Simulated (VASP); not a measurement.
# SiRu (Pm-3m) in VASP: a series of runs

Runs on SiRu. Level: PBEsol. Tasks: single point, relaxation of cell and atoms.

Program: VASP 6.6.1. These are calculated values, not measurements. Logs are shortened: lines on timing, memory, paths and dates and some standing lists are left out, and cuts for length are marked.

## 1. Starting point

It takes space group Pm-3m (No. 221, cubic). Conventional cell: a = 2.910 Å, b = 2.910 Å, c = 2.910 Å, α = 90.00°, β = 90.00°, γ = 90.00°. Si (site symmetry m-3m) has 8 Ru at 2.52 Å as nearest neighbours. Around Ru (site symmetry m-3m) lie 8 Si at 2.52 Å.

The cell comes from a database or a generator and needn't be the stable form of this composition.

## 2. Single point, PBEsol

INCAR reads:

```
SYSTEM = SiRu
ALGO = Normal
EDIFF = 1E-6
ENCUT = 520
GGA = PS
ISIF = 2
ISMEAR = 0
LASPH = .True.
LCHARG = .False.
LREAL = .False.
LWAVE = .False.
NBANDS = 16
NELM = 100
PREC = Accurate
SIGMA = 0.1
```

KPOINTS reads:

```
k-points
0
Gamma
  14 14 14
  0 0 0
```

POSCAR reads:

```
SiRu
1.0
    2.9095084481      0.0000000000      0.0000000000
    0.0000000000      2.9095084481      0.0000000000
    0.0000000000      0.0000000000      2.9095084481
Si Ru
1 1
Direct
    0.5000000000      0.5000000000      0.5000000000
    0.0000000000      0.0000000000      0.0000000000
```

Potentials or basis: VASP PAW PBE potentials, release 64 (Si, Ru_pv).

Started as:

```
$ cat potpaw_PBE.64/Si/POTCAR potpaw_PBE.64/Ru_pv/POTCAR > POTCAR
$ mpirun -np 1 vasp_std > vasp.out
```

OUTCAR:

```text
SYSTEM = SiRu
   EDIFF = 1E-6
   ENCUT = 520
   GGA = PS
   ISIF = 2
   ISMEAR = 0
   LASPH = .True.
   LREAL = .False.
   NELM = 100
   PREC = Accurate

 ion  position               nearest neighbor table
   1  0.500  0.500  0.500-   2 2.52   2 2.52   2 2.52   2 2.52   2 2.52   2 2.52   2 2.52   2 2.52

   2  0.000  0.000  0.000-   1 2.52   1 2.52   1 2.52   1 2.52   1 2.52   1 2.52   1 2.52   1 2.52

  LATTYP: Found a simple cubic cell.
 ALAT       =     2.9095084481

  Lattice vectors:

 A1 = (   2.9095084481,   0.0000000000,   0.0000000000)
 A2 = (   0.0000000000,   2.9095084481,   0.0000000000)
 A3 = (   0.0000000000,   0.0000000000,   2.9095084481)

Analysis of symmetry for initial positions (statically):
=====================================================================
 Subroutine PRICEL returns:
 Original cell was already a primitive cell.

 Routine SETGRP: Setting up the symmetry group for a
 simple cubic supercell.

 Subroutine GETGRP returns: Found 48 space group operations
 (whereof 48 operations were pure point group operations)
 out of a pool of 48 trial point group operations.

The static configuration has the point symmetry O_h .

Analysis of symmetry for dynamics (positions and initial velocities):
=====================================================================
 Subroutine PRICEL returns:
 Original cell was already a primitive cell.

 Routine SETGRP: Setting up the symmetry group for a
 simple cubic supercell.

 Subroutine GETGRP returns: Found 48 space group operations
 (whereof 48 operations were pure point group operations)
 out of a pool of 48 trial point group operations.

The dynamic configuration has the point symmetry O_h .

 Subroutine INISYM returns: Found 48 space group operations
 (whereof 48 operations are pure point group operations),
 and found     1 'primitive' translations

----------------------------------------------------------------------------------------

                                     Primitive cell

  volume of cell :      24.6297

  direct lattice vectors                    reciprocal lattice vectors
     2.909508448  0.000000000  0.000000000     0.343700669  0.000000000  0.000000000
     0.000000000  2.909508448  0.000000000     0.000000000  0.343700669  0.000000000
     0.000000000  0.000000000  2.909508448     0.000000000  0.000000000  0.343700669

  length of vectors
     2.909508448  2.909508448  2.909508448     0.343700669  0.343700669  0.343700669

  position of ions in fractional coordinates (direct lattice)
     0.500000000  0.500000000  0.500000000
     0.000000000  0.000000000  0.000000000

  ion indices of the primitive-cell ions
   primitive index   ion index
                 1           1
                 2           2

----------------------------------------------------------------------------------------

 KPOINTS: k-points

Automatic generation of k-mesh.
 Grid dimensions read from file:
 generate k-points for:   14   14   14

 Generating k-lattice:

  Cartesian coordinates                     Fractional coordinates (reciprocal lattice)
     0.024550048  0.000000000  0.000000000     0.071428571  0.000000000  0.000000000
     0.000000000  0.024550048  0.000000000     0.000000000  0.071428571  0.000000000
     0.000000000  0.000000000  0.024550048     0.000000000  0.000000000  0.071428571

  Length of vectors
     0.024550048  0.024550048  0.024550048

  Shift w.r.t. Gamma in fractional coordinates (k-lattice)
     0.000000000  0.000000000  0.000000000

 Subroutine IBZKPT returns following result:
 ===========================================

 Found    120 irreducible k-points:

 Following reciprocal coordinates:
            Coordinates               Weight
  0.000000  0.000000  0.000000      1.000000
  0.071429  0.000000  0.000000      6.000000
  0.142857  0.000000  0.000000      6.000000
  0.214286  0.000000  0.000000      6.000000
  0.285714  0.000000  0.000000      6.000000
  0.357143  0.000000  0.000000      6.000000
[... 16 lines left out ...]
  0.285714  0.214286  0.000000     24.000000
  0.357143  0.214286  0.000000     24.000000
 [... further k-points ...]
   k-points           NKPTS =    120   k-points in BZ     NKDIM =    120   number of bands    NBANDS=     16
   number of dos      NEDOS =    301   number of ions     NIONS =      2
   total plane-waves  NPLWV =  13824
   dimension x,y,z NGX =    24 NGY =   24 NGZ =   24
   dimension x,y,z NGXF=    48 NGYF=   48 NGZF=   48
   ions per type =               1   1
   NGX,Y,Z   is equivalent  to a cutoff of  13.71, 13.71, 13.71 a.u.
   NGXF,Y,Z  is equivalent  to a cutoff of  27.43, 27.43, 27.43 a.u.
 SYSTEM =  SiRu
   PREC   = accura    normal or accurate (medium, high low for compatibility)
   ISTART =      0    job   : 0-new  1-cont  2-samecut
   ICHARG =      2    charge: 1-file 2-atom 10-const
   ISPIN  =      1    spin polarized calculation?
   LNONCOLLINEAR =      F non collinear calculations
   LSORBIT =      F    spin-orbit coupling
   LASPH  =      T    aspherical Exc in radial PAW
   ENCUT  =  520.0 eV  38.22 Ry    6.18 a.u.   5.41  5.41  5.41*2*pi/ulx,y,z
   NELM   =    100;   NELMIN=  2; NELMDL= -5     # of ELM steps
   EDIFF  = 0.1E-05   stopping-criterion for ELM
   LREAL  =      F    real-space projection
   EDIFFG = 0.1E-04   stopping-criterion for IOM
   NSW    =      0    number of steps for IOM
   IBRION =     -1    ionic relax: 0-MD 1-quasi-New 2-CG
   NFREE  =      0    steps in history (QN), initial steepest desc. (CG)
   ISIF   =      2    stress and relaxation
   ISYM   =      2    0-nonsym 1-usesym 2-fastsym
   POTIM  = 0.5000    time-step for ionic-motion
   TEBEG  =    0.0;   TEEND  =   0.0 temperature during run
   PSTRESS=    0.0 pullay stress
   NELECT =      18.0000    total number of electrons
   NUPDOWN=      -1.0000    fix difference up-down
   EMIN   =  10.00;   EMAX   =-10.00  energy-range for DOS
   EFERMI =   0.00;   METHOD = LEGACY
   ISMEAR =     0;   SIGMA  =   0.10  broadening in eV -4-tet -1-fermi 0-gaus
   EFERMI_NEDOS =   21; number of points for ismear=-14 and -15
   IALGO  =     38    algorithm
   IMIX   =      4    mixing-type and parameters
     AMIX     =   0.40;   BMIX     =  1.00
     AMIX_MAG =   1.60;   BMIX_MAG =  1.00
  volume/ion in A,a.u.               =      12.31        83.10
  Fermi-wavevector in a.u.,A,eV,Ry     =   1.474617  2.786623 29.585824  2.174497
  Thomas-Fermi vector in A             =   2.589367
   LORBIT       =      0    0 simple, 1 ext, 2 COOP (PROOUT), +10 PAW based schemes
   GGA     = PS    functional components
   LHFCALC =     F    Hartree Fock is set to
   AEXX    =    0.0000 exact exchange contribution
   IVDW    =     0    specifies the selected vdW correction
   LEPSILON=     F    determine dielectric tensor
   LRPA    =     F    only Hartree local field effects (RPA)
 non-spin polarized calculation
 Gauss-broadening in eV      SIGMA  =   0.10
  energy-cutoff  :      520.00
  volume of cell :       24.63
 maximum number of plane-waves:       691
 NGX is ok and might be reduce to    24
   NGX = 11   NGY = 11   NGZ = 11

 number of electron      18.0000002 magnetization

 Free energy of the ion-electron system (eV)
  ---------------------------------------------------
  ext. energy  EPLUGINS =         0.00000000
  ---------------------------------------------------
  free energy    TOTEN  =       -17.34961563 eV

  energy without entropy =      -17.34825231  energy(sigma->0) =      -17.34893397

 E-fermi :  13.5426     XC(G=0): -13.3899

 val. band max:       13.5310533518   @ k =   0.5000   0.3571   0.2857
 cond. band min:      13.6176160545   @ k =   0.5000   0.5000   0.4286
 fundamental gap:      0.0865627026
 Fermi energy:        13.5425909817

 k-point     1 :       0.0000    0.0000    0.0000
  band No.  band energies     occupation
      1     -29.3501      2.00000
      2     -29.3501      2.00000
      3     -29.3501      2.00000
      4       0.1790      2.00000
      5       8.2385      2.00000
      6       8.2385      2.00000
[... 8 lines left out ...]
     15      24.3351      0.00000
     16      25.1024      0.00000

 k-point     2 :       0.0714    0.0000    0.0000
  band No.  band energies     occupation
      1     -29.3647      2.00000
      2     -29.3488      2.00000
      3     -29.3488      2.00000
      4       0.2801      2.00000
      5       8.2496      2.00000
      6       8.2802      2.00000
[... 8 lines left out ...]
     15      24.3407      0.00000
     16      25.4379      0.00000

 k-point     3 :       0.1429    0.0000    0.0000
  band No.  band energies     occupation
      1     -29.4058      2.00000
      2     -29.3451      2.00000
      3     -29.3451      2.00000
      4       0.5790      2.00000
      5       8.2305      2.00000
      6       8.4005      2.00000
[... 8 lines left out ...]
     15      24.3489      0.00000
     16      26.5790      0.00000

 k-point     4 :       0.2143    0.0000    0.0000
  band No.  band energies     occupation
      1     -29.4647      2.00000
      2     -29.3399      2.00000
      3     -29.3399      2.00000
      4       1.0633      2.00000
      5       8.0346      2.00000
      6       8.5839      2.00000
[... 8 lines left out ...]
     15      24.3549      0.00000
     16      28.3700      0.00000
[... 324 lines left out ...]
 k-point    22 :       0.2143    0.2143    0.0000
  band No.  band energies     occupation
      1     -29.4562      2.00000
      2     -29.4484      2.00000
      3     -29.3298      2.00000
      4       1.8467      2.00000
      5       8.2228      2.00000
      6       8.5959      2.00000
[... 8 lines left out ...]
     15      25.8688      0.00000
     16      26.0270      0.00000

 k-point    23 :       0.2857    0.2143    0.0000
  band No.  band energies     occupation
      1     -29.5161      2.00000
      2     -29.4450      2.00000
      3     -29.3240      2.00000
      4       2.4038      2.00000
      5       7.7555      2.00000
      6       8.7956      2.00000
[... 8 lines left out ...]
     15      24.6452      0.00000
     16      26.3507      0.00000

 k-point    24 :       0.3571    0.2143    0.0000
  band No.  band energies     occupation
      1     -29.5728      2.00000
      2     -29.4388      2.00000
      3     -29.3188      2.00000
      4       3.0470      2.00000
      5       7.0585      2.00000
      6       9.0624      2.00000
[... 8 lines left out ...]
     15      24.3508      0.00000
     16      25.6909      0.00000

 [... further k-points ...]

------------------------ aborting loop because EDIFF is reached ----------------------------------------

  FORCE on cell =-STRESS in cart. coord.  units (eV):
  Direction    XX          YY          ZZ          XY          YZ          ZX
  --------------------------------------------------------------------------------------
  -------------------------------------------------------------------------------------
  Total        0.0314036      0.0314036      0.0314036     -0.0000000     -0.0000000      0.0000000
  in kB        2.0428245      2.0428245      2.0428245     -0.0000000     -0.0000000      0.0000000
  external PRESSURE =       2.0428245 kB  Pullay stress =       0.0000000 kB

 VOLUME and BASIS-vectors are now :
 -----------------------------------------------------------------------------
  energy-cutoff  :      520.00
  volume of cell :       24.63
      direct lattice vectors                 reciprocal lattice vectors
     2.909508448  0.000000000  0.000000000     0.343700669  0.000000000  0.000000000
     0.000000000  2.909508448  0.000000000     0.000000000  0.343700669  0.000000000
     0.000000000  0.000000000  2.909508448     0.000000000  0.000000000  0.343700669

 POSITION                                       TOTAL-FORCE (eV/Angst)
 -----------------------------------------------------------------------------------
      1.45475      1.45475      1.45475         0.000000      0.000000      0.000000
      0.00000      0.00000      0.00000         0.000000      0.000000      0.000000
 -----------------------------------------------------------------------------------
    total drift:                                0.000000      0.000000      0.000000

  FREE ENERGIE OF THE ION-ELECTRON SYSTEM (eV)
  ---------------------------------------------------
  free  energy   TOTEN  =       -17.3496156324 eV

  energy  without entropy=      -17.3482523112  energy(sigma->0) =      -17.34893397
```

Wall time 12 s (1 thread of Intel Xeon 6975P-C (Granite Rapids), shared host); peak memory 0.17 GiB.

What came out:

- Free energy: -17.3496 eV
- Pressure: 0.2 GPa
- Band gap on the k mesh: none (metal or under the smearing width)

Caveat: the PAW data sets were made with another functional, which shifts forces and pressure a little.

## 3. Relaxation of cell and atoms, PBEsol

This run uses another cell than the first one, of 12.40 Å³/atom, 1.007 times its volume.

INCAR reads:

```
SYSTEM = SiRu
PREC = Accurate ; ENCUT = 600
EDIFF = 1E-7 ; ISMEAR = 0
SIGMA = 0.1 ; LREAL = .False.
LASPH = .True. ; NELM = 100
ALGO = Normal ; ISIF = 3
LWAVE = .False. ; LCHARG = .False.
GGA = PS ; IBRION = 2
NSW = 100 ; EDIFFG = -0.005
```

KPOINTS reads:

```
Automatic mesh
0
Gamma
  14 14 14
  0 0 0
```

POSCAR reads:

```
SiRu
1.0
    2.9161240700      0.0000000000      0.0000000000
    0.0000000000      2.9161240700      0.0000000000
    0.0000000000      0.0000000000      2.9161240700
Si Ru
1 1
Direct
    0.5000000000      0.5000000000      0.5000000000
    0.0000000000      0.0000000000      0.0000000000
```

Potentials or basis: VASP PAW PBE potentials, release 64 (Si, Ru_pv).

Started as:

```
$ cat potpaw_PBE.64/Si/POTCAR potpaw_PBE.64/Ru_pv/POTCAR > POTCAR
$ mpirun -np 1 vasp_std > vasp.out
```

Run time: 26 s. Hardware: 1 thread of Intel Xeon 6975P-C (Granite Rapids), shared host; peak memory 0.18 GiB.

The run converged. Its results:

```yaml
Free_energy: -17.3500 eV
Relaxed_volume: 12.32 Å³/atom
Relaxed_cell: a = 2.910 Å, b = 2.910 Å, c = 2.910 Å, α = 90.00°, β = 90.00°, γ = 90.00°
Space_group_after_relaxing_to_0.05_Å: Pm-3m (No. 221)
Energy_gained_by_relaxing: 0.4 meV/atom
Ionic_steps: 3
Pressure_after_relaxing: 0.0 GPa
Band_gap_on_the_k_mesh: none (metal or under the smearing width)
```

Step by step:
```csv
step,energy change (eV),largest force (eV/Å),pressure (GPa),volume (Å³)
1,0.0000,0.0000,-1.67,24.80
2,0.0026,0.0000,3.62,24.34
3,-0.0008,0.0000,0.00,24.65
```

Final structure:
```
Si Ru
1.0
     2.91019    0.00000    0.00000
     0.00000    2.91019    0.00000
     0.00000    0.00000    2.91019
Si Ru
1 1
Direct
  0.50000 0.50000 0.50000
  0.00000 0.00000 0.00000
```

Levels at points of the mesh, in eV from the Fermi level:
```csv
k point,band 7,band 8,band 9,band 10,band 11,band 12
"(0.00, 0.00, 0.00)",-0.98,-0.98,-0.98,2.57,2.57,2.57
"(0.50, 0.00, 0.00)",-3.45,-3.45,-0.63,1.11,5.32,8.90
"(0.50, 0.50, 0.00)",-4.37,-2.59,-2.59,0.61,3.31,4.39
"(0.50, 0.50, 0.50)",-3.25,0.72,0.72,2.69,2.69,2.69
```

Caveat: the PAW data sets were made with another functional, which shifts forces and pressure a little.

(Continued in part 2 of 2.)
